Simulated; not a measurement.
# Sr on a Pb site in TePb, calculated

All numbers are calculated (PBE, no spin polarisation, no spin-orbit coupling; PAW set soft_2, 420 eV, k-mesh 2×2×2), not measured.

The relaxed host crystal (Kohn–Sham gap 0.83 eV):

```
Te Pb
1.0
     0.00000    3.28478    3.28478
     3.28478    0.00000    3.28478
     3.28478    3.28478    0.00000
Te Pb
1 1
Direct
  0.00000 0.00000 0.00000
  0.50000 0.50000 0.50000
```

Supercell of 54 atoms, rows of the matrix [[3,-3,0],[3,0,-3],[3,0,0]] times the cell vectors; Sr on a Pb site at (0.500, 0.500, 0.500) in fractions of the cell above. Atoms are relaxed at the host's cell.

Distances from the Sr atom (Å), by shell of the perfect crystal:

```csv
shell,perfect crystal,"relaxed, charge 0"
6 Te,3.28,3.32
12 Pb,4.65,4.65
```

```json
{"charge": "0", "gap of the cell on the mesh (eV)": "0.93", "carriers": "none in the bands"}
```

On this mesh the host's own supercell has a gap of 0.83 eV.

Formation energy of the neutral defect: -2.57 eV, taking atoms from and to the elements' standard states (no corrections for gases), so it belongs to those chemical potentials alone.

A negative value doesn't mean that the atoms enter by themselves: with the elements as reservoirs, compounds of them would form first.

Caveats: semilocal functionals make gaps too small, which shifts levels too; small supercell, so energies and levels can be off by tenths of an eV; the atoms kept the symmetry of the start, so a distorted state could lie lower.

Strontium replaces lead as an isovalent cation: in the neutral cell it leaves no carriers in the bands, and the gap widens from 0.83 to 0.93 eV. The likely reason is orbital character. The band edges of PbTe draw on Pb 6s states, which push the Te 5p valence top upwards, and on Pb 6p states at the conduction edge. Sr²⁺ offers neither at comparable energies, so it locally interrupts both. The Te neighbours move out only slightly, from 3.28 to 3.32 Å, while the Pb shell stays at 4.65 Å, in line with the similar sizes of the two cations. The negative formation energy mainly reflects how much more strongly electropositive Sr binds to Te than Pb does.

The host gap itself is far above the narrow gap known for PbTe, most likely because spin-orbit coupling, which lowers the Pb 6p conduction edge, is missing. The widening describes a periodic, fairly concentrated substitution and can't be carried over directly to the dilute limit.

Run times: 4 of the runs behind this (inputs of 2 to 54 atoms) took 0.91 s to 2.3 min of wall time each, on 8 threads of Arm Neoverse V2. Among them: PBE cell relaxation (2 atoms), 1.1 s; PBE single point (54 atoms), 31 s; PBE relaxation (54 atoms), 2.3 min. Launch command: `dft run input.yaml --threads 8 --pin off --max-ram 16384MiB --backend cpu --events-out ev --progress --plain --runs-dir out`. Each time covers all that its run computed. The machines were shared, so the times are rough. The program was a development build.
